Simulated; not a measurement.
NbPd2 under changes of volume

One of the cells (15.734 Å³/atom); the others are scaled copies at fixed shape and fractional positions:

```
Pd Nb
1.0
    -1.41761    1.97229    4.22047
     1.41761   -1.97229    4.22047
     1.41761    1.97229   -4.22047
Pd Nb
2 1
Direct
  0.33342 0.33342 0.00000
  0.66658 0.66658 0.00000
  0.00000 0.00000 0.00000
```

The cell comes from a database or a generator and needn't be the stable form of this composition.

- Program: an electronic-structure code
- Functional: PBEsol
- Potentials or basis: built-in PAW
- Cutoff: 420 eV (not typed: the program's choice for these potentials)
- k mesh: 11 × 11 × 11
- Occupations: fermi-dirac, width 0.05 eV
- Spin: no spin polarisation

```tsv
volume (Å³/atom)	energy over the lowest point (meV/atom)	pressure (GPa)	largest force (eV/Å)
14.790	9.46	7.5	0.015
15.104	0.00	2.3	0.033
15.419	?	?	?
15.734	8.63	-6.3	0.068
16.048	24.67	-9.9	0.084
16.363	47.35	-13.1	0.100
16.678	75.90	-15.9	0.114
```

Problem. What does the run at 15.419 Å³/atom give?

Solution. Energy over the lowest point 0.08 meV/atom; pressure -2.3 GPa; largest force 0.051 eV/Å.

Worked out: A Birch-Murnaghan fit of order 3 (a polynomial in V^(-2/3)) to the other rows has its minimum at 15.26 Å³/atom with B0 = V·E''(V) = 223 GPa and B' = 5.0 at fixed shape and positions, which overstates the stiffness. It gives 0.07 meV/atom at 15.419 Å³/atom, against the run's 0.08, and -dE/dV = -2.3 GPa, against -2.3.

Energies are extrapolated to zero smearing.

Caveats: the PAW data sets come from PBE, with cores solved anew for the run's functional, which leaves a small shift of forces and pressure.

Timing: 7 timed runs behind this (PBEsol single point; inputs of 3 atoms) took 7.2 to 23 s of wall time each (median 10 s), on one thread of Intel Xeon at 2.3 GHz. Launch command: `dft run input.yaml --threads 1 --pin off --max-ram 3584MiB --backend cpu --events-out ev --progress --plain --runs-dir out`. The hosts were shared, and the program was a development build.
